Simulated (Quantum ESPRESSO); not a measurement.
Runs of Quantum ESPRESSO 7.5 on AlPt3. Symmetry: Pm-3m, No. 221, cubic system. The conventional cell has a = 3.890 Å, b = 3.890 Å, c = 3.890 Å, α = 90.00°, β = 90.00°, γ = 90.00°. Pt (site symmetry 4/mmm) is surrounded by 8 Pt at 2.75 Å and 4 Al at 2.75 Å. Al (site symmetry m-3m) is surrounded by 12 Pt at 2.75 Å. The cell comes from a database or a generator and needn't be the stable form of this composition.

```csv
potentials or basis,cutoff (eV),form of the LDA correlation,gap on the mesh (eV),pressure (GPa)
PseudoDojo 0.4.1 SR LDA standard,1034,PW92,none,-8.8
GBRV 1.5 LDA,612,PZ81,none,-8.4
PseudoDojo 0.4.1 SR LDA stringent,1034,PW92,none,-8.8
JTH 2.0 LDA,490,PW92,none,(a)
```

Alike in all rows: task band structure; level LDA; no spin polarisation; cell as given; k mesh 7 × 7 × 7; smearing fermi-dirac 0.05 eV.

Task: Fill in the values left out.

Result: (a) -7.8.

Caveats: spin-orbit coupling is left out, which moves the levels of the heavy elements; the cutoff is low for these files, which shifts pressure and relaxed volume (some runs); some levels on the path didn't converge (some runs).

A k mesh can miss the band edges, and the runs leave out spin-orbit coupling on Pt.

A gap of «none» marks a metal or a gap under the smearing width.

The runs don't all hold the same shells in valence.

Run times: 4 timed runs behind this (LDA band structure; inputs of 4 atoms) needed 64 s to 3.7 min of wall time each, on one thread of Arm Neoverse V2. The hosts were shared, so the times are rough.
